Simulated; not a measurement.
**HfC: changes ranked by their effect on the pressure**

```yaml
crystal:
  lattice:
    - [0.00000, 2.32500, 2.32500]
    - [2.32500, 0.00000, 2.32500]
    - [2.32500, 2.32500, 0.00000]
  atoms:
    - { symbol: Hf, position: [0.50000, 0.50000, 0.50000] }
    - { symbol: C, position: [0.00000, 0.00000, 0.00000] }
```

Atom numbers follow the list: Hf1, C2.

Conventional cell: a = 4.650 Å, b = 4.650 Å, c = 4.650 Å, α = 90.00°, β = 90.00°, γ = 90.00°. Around Hf (atom 1) lie 6 C at 2.33 Å. C (atom 2) is surrounded by 6 Hf at 2.33 Å.

The cell is COD entry 1539502, as deposited and not checked against the literature; nothing was relaxed.

Level of theory: DFT, PBE, all-electron LAPW, scalar-relativistic.

Settings: a Γ-centred 15×15×15 k mesh, Fermi–Dirac smearing of 0.05 eV, basis error target 1 meV/atom, no spin polarisation.

Spin–orbit coupling is off unless a change turns it on.

In this reference run the pressure is 0.3 GPa (positive in compression). Each change below is made alone, on the same k mesh, with fractional coordinates held unless an atom is moved; x, y and z are the Cartesian axes.

Question: Order the changes by the shift of the pressure, most negative first.
A. volume scaled by 1.01
B. functional r2scan
C. equal xy, yz and zx engineering shear strains of +2 %
D. functional lda
E. volume scaled by 0.98
F. functional pbesol

Answer: D (-12.1 GPa), F (-6.8 GPa), A (-2.3 GPa), B (-1.7 GPa), C (+0.1 GPa), E (+4.9 GPa).

Timing: 7 timed runs behind this (inputs of 2 atoms) took 9.5 to 60 s of wall time each (median 14 s), on one thread of various AMD EPYC, Arm Neoverse and Intel Xeon processors (where recorded). Launch command of the longest: `dft run input.yaml --threads 1 --pin off --max-ram 3072MiB --backend cpu --events-out ev --progress --plain --runs-dir out`. Some hosts were shared, so the times are rough. The program was a development build.
